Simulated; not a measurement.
## Convergence test, GePt₃

Method: DFT PBE, scalar-relativistic, plane waves, PAW.

```
Ge Pt
1.0
     3.91510   -3.91238    0.00000
     3.91510    3.91238    0.00000
    -3.90709    0.00000    3.99541
Ge Pt
2 6
Direct
  0.25129 0.25129 0.50012
  0.74871 0.74871 0.49988
  0.25080 0.74920 0.50000
  0.74920 0.25080 0.50000
  0.69280 0.69280 0.00227
  0.30720 0.30720 0.99773
  0.80842 0.19158 0.00000
  0.19158 0.80842 0.00000
```

| Item | Value |
| --- | --- |
| plane-wave cutoff | 420 eV |
| occupation rule | Gaussian smearing, 0.1 eV |
| spin treatment | unpolarised |

The atoms are held and the k-point mesh is swept. Energies are extrapolated to zero smearing and count from the reference run, 12×12×14. The cell isn't necessarily relaxed at this level. The meshes are Γ-centred. Spin–orbit coupling is left out. Pressure is positive in compression.

Times are rough; the reference took 4.3 min on 2 threads of Intel(R) Xeon(R) Processor @ 2.50GHz (Skylake/Cascade Lake) (shared host), peak memory 3.1 GiB.

Q: One run gave ΔE = 2.65 meV/atom and P = 5.23 GPa. Which k-point mesh did it use, of 1×1×1, 2×2×2, 2×2×4, 4×4×4, 4×4×6, 6×6×6, 8×8×8, 8×8×10, 10×10×10, 10×10×12?

A: 4×4×6. All runs:

```
    mesh  ΔE (meV/atom) P (GPa) largest change of a force component (eV/Å) irreducible points wall time (s)
   1×1×1           1451     7.88                                       6.729                   1            2.4
   2×2×2           22.2     6.92                                       0.526                   6            4.1
   2×2×4           20.7     5.89                                       0.370                   9            6.1
   4×4×4           3.57     5.27                                       0.026                  24             13
   4×4×6           2.65     5.23                                       0.032                  34             16
   6×6×6           0.10     5.27                                       0.007                  68             31
   8×8×8          -0.19     5.23                                       0.003                 150             67
  8×8×10          -0.02     5.23                                       0.007                 186            120
10×10×10          -0.07     5.23                                       0.001                 282            120
10×10×12          -0.09     5.23                                       0.001                 337            160
12×12×14           0.00     5.22                                       0.000                 554            260
```